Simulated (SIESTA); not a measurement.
The system is NiPt.

```
Pt Ni
1.0
     2.70994    0.00000    0.00000
     0.00000    2.70994    0.00000
     0.00000    0.00000    3.57832
Pt Ni
1 1
Direct
  0.00000 0.00000 0.00000
  0.50000 0.50000 0.50000
```

The cell comes from a database or a generator and needn't be the stable form of this composition.

Base run:

| Property | Result |
| --- | --- |
| Program | SIESTA 5.4.2 |
| Functional | LDA |
| Potentials or basis | PseudoDojo 0.4 standard (LDA files) |
| Basis | DZP (energy shift 0.003 Ry; two zetas on semicore shells) |
| Grid cutoff | 800 Ry |
| Energy shift | 0.003 Ry |
| k mesh | 10 × 10 × 8 |
| Occupations | fermi-dirac, width 0.05 eV |
| Spin | collinear spin, ferromagnetic start |
| Starting moments | [0.0, 1.0] μB |

Its results: band gap on the k mesh none (metal or under the smearing width); pressure -10.9 GPa; net moment 1.07 μB per cell; site moments Pt +0.33; Ni +0.74 μB.

Question: The run is repeated on the same cell with these changes: functional from LDA to PBEsol; potentials or basis from PseudoDojo 0.4 standard (LDA files) to PseudoDojo 0.4 standard (PBEsol files). What comes out?

Answer: Band gap on the k mesh none (metal or under the smearing width); pressure -4.6 GPa; net moment 1.14 μB per cell; site moments Pt +0.34; Ni +0.80 μB.

Caveats: short orbitals over semicore shells can move pressures by several GPa; the basis of atomic orbitals isn't converged, which shifts pressures, moduli and gaps.

Not every run made on this cell is shown here.

Wall times with 2 atoms in the input: LDA band structure, 1.8 min on one thread of Arm Neoverse V2; PBEsol band structure, 2.2 min on one thread of AMD EPYC 7R43 (Zen 3). Launch command: `siesta < NiPt.fdf > NiPt.out 2>&1`. The times give a sense of scale, and aren't a controlled comparison. The hosts were shared, so the times are rough.
